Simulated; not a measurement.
# GeSe (P1): convergence with dr2 threshold

Aim: find how far dr2 threshold must go before the results for GeSe settle, at PBEsol. This setting moves, with any that are tied to it; all else stays.

Everything below comes from runs of the program. Logs are shortened: lines on timing, memory, paths and dates and some standing lists are left out, and cuts for length are marked.

### Step 1. The cell of the first run

The typed cell holds 2 atoms: a = 3.972 Å, b = 3.972 Å, c = 3.972 Å, α = 60.00°, β = 60.00°, γ = 60.00°.

The cell comes from a database or a generator and needn't be the stable form of this composition.

The cell isn't the ideal one: atoms moved at random, drawn with an rms of 0.1 Å.

### Step 2. With dr2 threshold 0.001

input.yaml

```yaml
crystal:
  lattice:
    - [0.0, 2.8084536552, 2.8084536552]
    - [2.8084536552, 0.0, 2.8084536552]
    - [2.8084536552, 2.8084536552, 0.0]
  atoms:
    - { symbol: Se, position: [0.486463, 0.533799, 0.499591] }
    - { symbol: Ge, position: [0.010736, 0.011278, -0.005956] }
kpoints:
  mp_grid: { grid: [5, 5, 5] }
scf:
  occupations: { method: fermi_dirac, width: 0.05 }
  convergence: { dr2_threshold: 0.001 }
hamiltonian:
  xc: pbesol
  pseudopotentials: { kind: all_electron, lapw: { basis_error: 0.001 } }
output:
  forces: true
  stress: true
  eigenvalues: true
```

Potentials or basis: all-electron LAPW, scalar-relativistic.

Command:

```console
$ dft run input.yaml --threads 1 --pin off --max-ram 3072MiB --backend cpu --events-out ev --progress --plain --runs-dir out
```

Log:

```text
Warning: scf.convergence.dr2_threshold = 1e-3 eV is looser than this run's default, which is 1e-7 eV or tighter. The error in the forces grows as the threshold's square root, so leave the key out unless less accurate forces are enough
Warning: output.stress: scf.convergence.dr2_threshold = 1e-3 eV is looser than the 1e-7 eV advised for a printed stress on datasets or a basis made for the crystal, by an estimate of what a threshold leaves in their stress. Set scf.convergence.dr2_threshold to 1e-7 eV or tighter
Warning: RAYON_NUM_THREADS=1 ignored (pool sized by the plan → 1); use --threads N
LAPW: plane waves up to 7.767 Å⁻¹, error target 1.0e-3 eV per atom; small_component_spin mean_spin; Ge in spheres of 1.387 Å, 22 of its electrons in bands, Dirac shells []; Se in spheres of 1.343 Å, 24 of its electrons in bands, Dirac shells [] (how accurate: hamiltonian.pseudopotentials.lapw.basis_error, Limitations)
Engine: dft, aarch64-unknown-linux-gnu
Pseudopotentials: kind: all_electron
Pseudopotential: Se, LAPW, valence charge 24, lapw/all_electron/scalar/gaussian/Se, Koelling and Harmon's equation, gaussian nucleus
Pseudopotential: Ge, LAPW, valence charge 22, lapw/all_electron/scalar/gaussian/Ge, Koelling and Harmon's equation, gaussian nucleus
Functional definition: PBEsol
  exchange = pbesol_x
  correlation = pbesol_c
Crystal: 2 atoms, lattice volume = 44.303 Å³
Basis set: ecut = 229.85203871428214 eV, 339 PW (Γ), exchange–correlation at level 2
Bands: 28, of which v1, the nominal top of the filled ones, is band 23 counted from 1 (22 counted from 0)
Symmetry: 1 space group operations
Space group: P1 (ITA 1), of the structure as read, at distance tolerance 3.5e-5 Å
k-points: 63 of 125 (time reversal used)
Non-local potential: Se, projectors of the file, none
Non-local potential: Ge, projectors of the file, none
Initial density: superposition of atomic densities (chi_scale 0.1, normalization cell, long waves kept (reshape's long-wave potential 0.00 eV rms))
Initial wavefunctions: plane waves of lowest kinetic energy (no species holds an atomic orbital)
Functional: x = pbesol(κ = 0.804, μ = 0.12345679012345678), c = pbesol(β = 0.046)
iter 1 solved again at ethr=5.70e-4 eV; its pass at ethr=1.00e-1 eV (dr2=2.62e-1 eV) is discarded
SCF iter   1: F=—  HF=-123156.223127 eV  |F-HF|=—  |Δ(HF+E_count)|=         —  Δρ=1.80e-2  dr2=2.62e-1  ethr=5.70e-4  ⟨swp⟩=2.5  Hψ=11190  notcnv=0
preconditioner: auto → none  [insulator: Δε(μ)=1.162 eV  Ē_g=20.334 eV  σ=0.050 eV  W_gap=1.00  n_scr=14 (ndim 8)  ℏωp=24.9 eV  f_vac=0.032  D(μ)=0.00/eV (n_scr^D=0)  ε∞_Penn≈2.5]
iter 2 solved again at ethr=2.56e-5 eV; its pass at ethr=5.70e-4 eV (dr2=1.18e-2 eV) is discarded
SCF iter   2: F=—  HF=-123156.151850 eV  |F-HF|=—  |Δ(HF+E_count)|=   7.13e-2  Δρ=5.59e-3  dr2=1.18e-2  ethr=2.56e-5  ⟨swp⟩=2.0  Hψ=9137  notcnv=0
SCF iter   3: F=—  HF=-123156.142186 eV  |F-HF|=—  |Δ(HF+E_count)|=   9.66e-3  Δρ=3.26e-3  dr2=4.60e-3  ethr=2.56e-5  ⟨swp⟩=2.0  Hψ=5318  notcnv=0
SCF iter   4: F=-123156.142049 eV  HF=-123156.142235 eV  |F-HF|=1.86e-4  |Δ(HF+E_count)|=   4.89e-5  Δρ=9.26e-4  dr2=3.31e-4  ethr=9.99e-6  ⟨swp⟩=2.0  Hψ=5229  notcnv=0
SCF 1 converged in 4 iterations: F = -123156.142049 eV  dr2 = 3.31e-4
SCF converged after 4 iterations
Free energy (F): -123156.142049 eV
Harris-Foulkes:  -123156.142235 eV  (|F-HF|=1.86e-4)
Internal energy: -123156.142041 eV  (E = F + TS)
E sigma→0 (E₀):  -123156.142045 eV
Entropy (-TS):   -0.000008 eV (-0.004 meV/atom)
Fermi energy:    10.733545 eV
--- Per-component energies (eV) ---
  E_band       = -2604.873145
  E_kinetic    = 125905.350718
  E_xc         = -4476.794785
  E_electrostatic = -244584.697974  (all electrons and nuclei)
  E_smearing   = -0.000008  (= −TS)
  E_closure    = 0.000000  (closes the sum)
  E_atoms      = -123146.885920  (free atoms, spherical and without spin; not in F)
  Σ components = -123156.142049   (vs F -123156.142049, Δ=0.00e0)
  Basis errors (estimates in eV, not in F): energy 3.6e-4 per atom: plane waves 3.2e-4 (1.8e-4 summed), levels above the bands 4.5e-53, relativity 2.3e-8, radial functions 3.5e-5, core shells 1.2e-10; eigenvalues (radial functions only) 2.0e-6; not estimated: angular momenta, meshes, grids; target (lapw.basis_error) 1.0e-3; muffin-tin radii Ge 1.387 Å, Se 1.343 Å
--- Forces (eV/Å), atoms counted from 1 ---
  atom   1  Se     0.10917831    -0.07423555    -0.00705427
  atom   2  Ge    -0.10881330     0.07399327     0.00703163
  max |Σ_I F_I| component: 3.65e-4 eV/Å
--- Stress (GPa, compression-positive) ---
       -1.754025      -0.135330      -0.012692
       -0.135330      -1.820440       0.008496
       -0.012692       0.008496      -1.872805
  P = ⅓ Tr σ = -1.8158 GPa (-18.158 kbar)
--- Band table (eV; the first three rows and the last of 63) ---
  k-point 0: bands = ["-197.4086", "-153.2978", "-137.0750", "-137.0731", "-137.0729", "-100.6085", "-100.6078", "-100.6064", "-37.5082", "-37.5072", "-37.5056", "-37.5052", "-37.5041", "-14.5529", "-14.5519", "-14.5493", "-14.5483", "-14.5479", "-4.3682", "5.0852", "8.2315", "8.2692", "8.2740", "14.5482", "14.5609", "14.6610", "16.5034", "16.5945"]
  k-point 1: bands = ["-197.4086", "-153.2978", "-137.0750", "-137.0731", "-137.0729", "-100.6085", "-100.6078", "-100.6064", "-37.5082", "-37.5072", "-37.5056", "-37.5052", "-37.5040", "-14.5536", "-14.5528", "-14.5486", "-14.5470", "-14.5467", "-3.9822", "3.5057", "8.2753", "8.2908", "9.1809", "13.0133", "13.0668", "13.1583", "16.6792", "17.5268"]
  k-point 2: bands = ["-197.4086", "-153.2978", "-137.0750", "-137.0731", "-137.0729", "-100.6085", "-100.6078", "-100.6064", "-37.5082", "-37.5071", "-37.5055", "-37.5052", "-37.5038", "-14.5553", "-14.5546", "-14.5479", "-14.5444", "-14.5441", "-3.1030", "1.4205", "8.4110", "8.4306", "10.1253", "11.2889", "11.4756", "11.5059", "18.7129", "20.2932"]
  k-point 62: bands = ["-197.4086", "-153.2978", "-137.0750", "-137.0731", "-137.0729", "-100.6085", "-100.6078", "-100.6064", "-37.5083", "-37.5072", "-37.5054", "-37.5050", "-37.5039", "-14.5567", "-14.5544", "-14.5468", "-14.5449", "-14.5432", "-2.7428", "1.4585", "6.0689", "7.8144", "8.8330", "12.2851", "12.3672", "14.8181", "18.3335", "19.3618"]
```

Wall time 19 s (1 thread of Arm Neoverse V1, shared host); peak memory 0.31 GiB.

What came out:

```
Free energy            : -123156.1420 eV
Pressure               : -1.8 GPa
Largest force          : 0.132 eV/Å
Band gap on the k mesh : 1.02 eV, indirect (least direct gap 1.03 eV)
```

### Step 3. With dr2 threshold 0.0001

input.yaml: that of step 2 with these lines changed.

```diff
@@ -12,3 +12,3 @@
   occupations: { method: fermi_dirac, width: 0.05 }
-  convergence: { dr2_threshold: 0.001 }
+  convergence: { dr2_threshold: 0.0001 }
 hamiltonian:
```

Potentials or basis: all-electron LAPW, scalar-relativistic.

Command:

```console
$ dft run input.yaml --threads 1 --pin off --max-ram 3072MiB --backend cpu --events-out ev --progress --plain --runs-dir out
```

Wall time 20 s (1 thread of Arm Neoverse V1, shared host); peak memory 0.31 GiB.

What came out:

```
Free energy            : -123156.1422 eV
Pressure               : -1.8 GPa
Largest force          : 0.131 eV/Å
Band gap on the k mesh : 1.02 eV, indirect (least direct gap 1.03 eV)
```

### Step 4. With dr2 threshold 1e-05

input.yaml: that of step 3 with these lines changed.

```diff
@@ -12,3 +12,3 @@
   occupations: { method: fermi_dirac, width: 0.05 }
-  convergence: { dr2_threshold: 0.0001 }
+  convergence: { dr2_threshold: 1.0e-05 }
 hamiltonian:
```

Command:

```console
$ dft run input.yaml --threads 1 --pin off --max-ram 3072MiB --backend cpu --events-out ev --progress --plain --runs-dir out
```

Run time: 19 s. Hardware: 1 thread of Arm Neoverse V1, shared host; peak memory 0.31 GiB.

What came out:

```yaml
Free_energy: -123156.1422 eV
Pressure: -1.8 GPa
Largest_force: 0.131 eV/Å
Band_gap_on_the_k_mesh: 1.02 eV, indirect (least direct gap 1.03 eV)
```

### Step 5. With dr2 threshold 1e-06

input.yaml: that of step 4 with these lines changed.

```diff
@@ -12,3 +12,3 @@
   occupations: { method: fermi_dirac, width: 0.05 }
-  convergence: { dr2_threshold: 1.0e-05 }
+  convergence: { dr2_threshold: 1.0e-06 }
 hamiltonian:
```

Command:

```console
$ dft run input.yaml --threads 1 --pin off --max-ram 3072MiB --backend cpu --events-out ev --progress --plain --runs-dir out
```

Wall time 21 s (1 thread of Arm Neoverse V1, shared host); peak memory 0.31 GiB.

Results:

```yaml
Free_energy: -123156.1422 eV
Pressure: -1.8 GPa
Largest_force: 0.131 eV/Å
Band_gap_on_the_k_mesh: 1.02 eV, indirect (least direct gap 1.03 eV)
```

### Step 6. With dr2 threshold 1e-07

input.yaml: that of step 5 with these lines changed.

```diff
@@ -12,3 +12,3 @@
   occupations: { method: fermi_dirac, width: 0.05 }
-  convergence: { dr2_threshold: 1.0e-06 }
+  convergence: { dr2_threshold: 1.0e-07 }
 hamiltonian:
```

Potentials or basis: all-electron LAPW, scalar-relativistic.

Command:

```console
$ dft run input.yaml --threads 1 --pin off --max-ram 3072MiB --backend cpu --events-out ev --progress --plain --runs-dir out
```

Wall time 23 s (1 thread of Arm Neoverse V1, shared host); peak memory 0.31 GiB.

What came out:

```yaml
Free_energy: -123156.1422 eV
Pressure: -1.8 GPa
Largest_force: 0.131 eV/Å
Band_gap_on_the_k_mesh: 1.02 eV, indirect (least direct gap 1.03 eV)
```

### Step 7. With dr2 threshold 1e-08

input.yaml: that of step 6 with these lines changed.

```diff
@@ -12,3 +12,3 @@
   occupations: { method: fermi_dirac, width: 0.05 }
-  convergence: { dr2_threshold: 1.0e-07 }
+  convergence: { dr2_threshold: 1.0e-08 }
 hamiltonian:
```

Command:

```console
$ dft run input.yaml --threads 1 --pin off --max-ram 3072MiB --backend cpu --events-out ev --progress --plain --runs-dir out
```

Wall time 23 s (1 thread of Arm Neoverse V1, shared host); peak memory 0.31 GiB.

It converged, with:

```yaml
Free_energy: -123156.1422 eV
Pressure: -1.8 GPa
Largest_force: 0.131 eV/Å
Band_gap_on_the_k_mesh: 1.02 eV, indirect (least direct gap 1.03 eV)
```

### Step 8. With dr2 threshold 1e-10

input.yaml: that of step 7 with these lines changed.

```diff
@@ -12,3 +12,3 @@
   occupations: { method: fermi_dirac, width: 0.05 }
-  convergence: { dr2_threshold: 1.0e-08 }
+  convergence: { dr2_threshold: 1.0e-10 }
 hamiltonian:
```

Command:

```console
$ dft run input.yaml --threads 1 --pin off --max-ram 3072MiB --backend cpu --events-out ev --progress --plain --runs-dir out
```

Run time: 27 s. Hardware: 1 thread of Arm Neoverse V1, shared host; peak memory 0.32 GiB.

Results (log left out):

| Quantity | Value |
| --- | --- |
| Free energy | -123156.1422 eV |
| Pressure | -1.8 GPa |
| Largest force | 0.131 eV/Å |
| Band gap on the k mesh | 1.02 eV, indirect (least direct gap 1.03 eV) |

### Step 9. Summary

| dr2 threshold | energy less the tightest run, at zero smearing (meV/atom) | SCF cycles | CPU time (s) | peak memory (GiB) |
| --- | --- | --- | --- | --- |
| 0.001 | 0.07 | 4 | 19 | 0.31 |
| 0.0001 | 0.00 | 5 | 20 | 0.31 |
| 1e-05 | 0.00 | 5 | 19 | 0.31 |
| 1e-06 | 0.00 | 6 | 21 | 0.31 |
| 1e-07 | 0.00 | 7 | 23 | 0.31 |
| 1e-08 | 0.00 | 7 | 23 | 0.31 |
| 1e-10 | 0.00 | 9 | 27 | 0.32 |

Against the tightest run, the energy stays within 1 meV/atom from 0.001 on. The tightest run that finished is the yardstick and may itself not be fully converged.

Caveats: an odd mesh through Γ misses points on the zone boundary, where band edges often lie.
